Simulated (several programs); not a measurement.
# RbH (Fm-3m) from semi-empirical methods to plane-wave DFT

RbH (started from an entry of an open crystallographic database) with hydrogen sites as listed, relaxed with r2SCAN in the unnamed code, was computed with several methods. The symmetry is Fm-3m (No. 225, cubic); conventional cell a = 6.004 Å, 27.06 Å³ an atom. Rb is surrounded by 6 H at 3.00 Å; H is surrounded by 6 Rb at 3.00 Å. Calculated for a static, non-magnetic cell.

```
CELL_PARAMETERS angstrom
0.00000 3.00215 3.00215
3.00215 0.00000 3.00215
3.00215 3.00215 0.00000
ATOMIC_POSITIONS crystal
Rb 0.00000 0.00000 0.00000
H 0.50000 0.50000 0.50000
```

Gaps and times are for a single point on this cell; volume and bulk modulus come from each method's own relaxation or energy curve at fixed shape. Times are rough, from shared hosts (Arm Neoverse V1). A star marks a curve whose lowest point is an end point. PM6 (MOPAC), PM7 (MOPAC), GFN1-xTB (tblite), GFN2-xTB (tblite) treat a cluster of cells at its zone centre, which samples few k points: where these miss a band edge, the gap comes out too large for that reason alone. Gaps from k meshes are read at a limited set of points (mesh, symmetry points, PBE's band edges), so each method's own least gap may be somewhat smaller. xTB and the PM methods were fitted mostly to molecules, and can miss a solid's gap by electronvolts. Minimal bases can be far off for gaps. Times of the plane-wave ladder aren't listed, since it ran on unlike processors and cards. GLLB-SC's gap includes the derivative discontinuity. G0W0 is at finite bands, cutoff and mesh. d marks a direct gap, i an indirect one (no mark: not told apart), a dash a value that wasn't computed or didn't pass its checks.

```json
{"method": "PBEsol", "kind": "semilocal", "gap (eV)": "–", "own volume (Å³/atom)": "25.98", "bulk modulus (GPa)": "–", "atoms computed": "2", "processor time": "–"}
{"method": "light PBE (260 eV and a coarse mesh)", "kind": "light plane-wave", "gap (eV)": "2.90 d", "own volume (Å³/atom)": "–", "bulk modulus (GPa)": "–", "atoms computed": "2", "processor time": "0.54 s"}
{"method": "LDA", "kind": "semilocal", "gap (eV)": "2.53 d", "own volume (Å³/atom)": "24.27", "bulk modulus (GPa)": "–", "atoms computed": "2", "processor time": "–"}
{"method": "PM7 (MOPAC)", "kind": "semi-empirical", "gap (eV)": "7.31", "own volume (Å³/atom)": "–", "bulk modulus (GPa)": "–", "atoms computed": "cluster", "processor time": "–"}
{"method": "PM6 (MOPAC)", "kind": "semi-empirical", "gap (eV)": "6.76", "own volume (Å³/atom)": "–", "bulk modulus (GPa)": "–", "atoms computed": "cluster", "processor time": "–"}
{"method": "PBE", "kind": "semilocal", "gap (eV)": "2.91 d", "own volume (Å³/atom)": "27.60", "bulk modulus (GPa)": "11", "atoms computed": "2", "processor time": "–"}
{"method": "GFN1-xTB (tblite)", "kind": "tight binding", "gap (eV)": "5.56", "own volume (Å³/atom)": "–", "bulk modulus (GPa)": "–", "atoms computed": "cluster", "processor time": "–"}
{"method": "PBE+SOC", "kind": "semilocal", "gap (eV)": "2.91 d", "own volume (Å³/atom)": "–", "bulk modulus (GPa)": "–", "atoms computed": "2", "processor time": "–"}
{"method": "GFN2-xTB (tblite)", "kind": "tight binding", "gap (eV)": "5.69", "own volume (Å³/atom)": "–", "bulk modulus (GPa)": "–", "atoms computed": "cluster", "processor time": "–"}
{"method": "r2SCAN", "kind": "semilocal", "gap (eV)": "3.32 d", "own volume (Å³/atom)": "27.06", "bulk modulus (GPa)": "12", "atoms computed": "2", "processor time": "–"}
{"method": "GLLB-SC (GPAW)", "kind": "model potential", "gap (eV)": "6.79", "own volume (Å³/atom)": "–", "bulk modulus (GPa)": "–", "atoms computed": "2", "processor time": "–"}
{"method": "PBE/SZV (CP2K)", "kind": "small basis", "gap (eV)": "0.50 d", "own volume (Å³/atom)": "29.65*", "bulk modulus (GPa)": "16*", "atoms computed": "2", "processor time": "–"}
{"method": "PBE/single zeta (GPAW)", "kind": "small basis", "gap (eV)": "3.45 d", "own volume (Å³/atom)": "–", "bulk modulus (GPa)": "–", "atoms computed": "2", "processor time": "–"}
{"method": "PBE/DZVP (CP2K)", "kind": "small basis", "gap (eV)": "2.61 d", "own volume (Å³/atom)": "26.15", "bulk modulus (GPa)": "15", "atoms computed": "2", "processor time": "–"}
{"method": "G0W0@PBE (260 eV screening cutoff)", "kind": "many-body", "gap (eV)": "5.09", "own volume (Å³/atom)": "–", "bulk modulus (GPa)": "–", "atoms computed": "2", "processor time": "–"}
{"method": "HSE06", "kind": "hybrid", "gap (eV)": "3.91 d", "own volume (Å³/atom)": "27.20", "bulk modulus (GPa)": "–", "atoms computed": "2", "processor time": "–"}
{"method": "PBE0", "kind": "hybrid", "gap (eV)": "4.63 d", "own volume (Å³/atom)": "–", "bulk modulus (GPa)": "–", "atoms computed": "2", "processor time": "–"}
{"method": "HSE06+SOC", "kind": "hybrid", "gap (eV)": "3.91 d", "own volume (Å³/atom)": "–", "bulk modulus (GPa)": "–", "atoms computed": "2", "processor time": "–"}
{"method": "DDH-PBE0", "kind": "hybrid", "gap (eV)": "5.36 d", "own volume (Å³/atom)": "–", "bulk modulus (GPa)": "–", "atoms computed": "2", "processor time": "–"}
{"method": "G0W0@r2SCAN (180 eV screening cutoff)", "kind": "many-body", "gap (eV)": "5.41", "own volume (Å³/atom)": "–", "bulk modulus (GPa)": "–", "atoms computed": "2", "processor time": "–"}
{"method": "Hartree-Fock", "kind": "exact exchange", "gap (eV)": "10.22 d", "own volume (Å³/atom)": "–", "bulk modulus (GPa)": "–", "atoms computed": "2", "processor time": "–"}
{"method": "r2SCAN0", "kind": "hybrid", "gap (eV)": "4.84 d", "own volume (Å³/atom)": "–", "bulk modulus (GPa)": "–", "atoms computed": "2", "processor time": "–"}
{"method": "G0W0@PBE0 (180 eV screening cutoff)", "kind": "many-body", "gap (eV)": "5.99", "own volume (Å³/atom)": "–", "bulk modulus (GPa)": "–", "atoms computed": "2", "processor time": "–"}
{"method": "G0W0@HSE06 (180 eV screening cutoff)", "kind": "many-body", "gap (eV)": "5.72", "own volume (Å³/atom)": "–", "bulk modulus (GPa)": "–", "atoms computed": "2", "processor time": "–"}
```

Against HSE06 (3.91 eV) and with closed or daggered gaps left aside, the nearest gap at the points sampled is that of HSE06+SOC (0.00 eV) and the farthest that of Hartree-Fock (+6.31 eV). HSE06 is only a yardstick of convenience, and nearness to it can be luck.

Volumes against r2SCAN's: PBEsol -4.0 %, LDA -10.3 %, PBE +2.0 %, PBE/DZVP (CP2K) -3.4 %, HSE06 +0.5 %.

Only the rows marked +SOC include spin-orbit coupling.
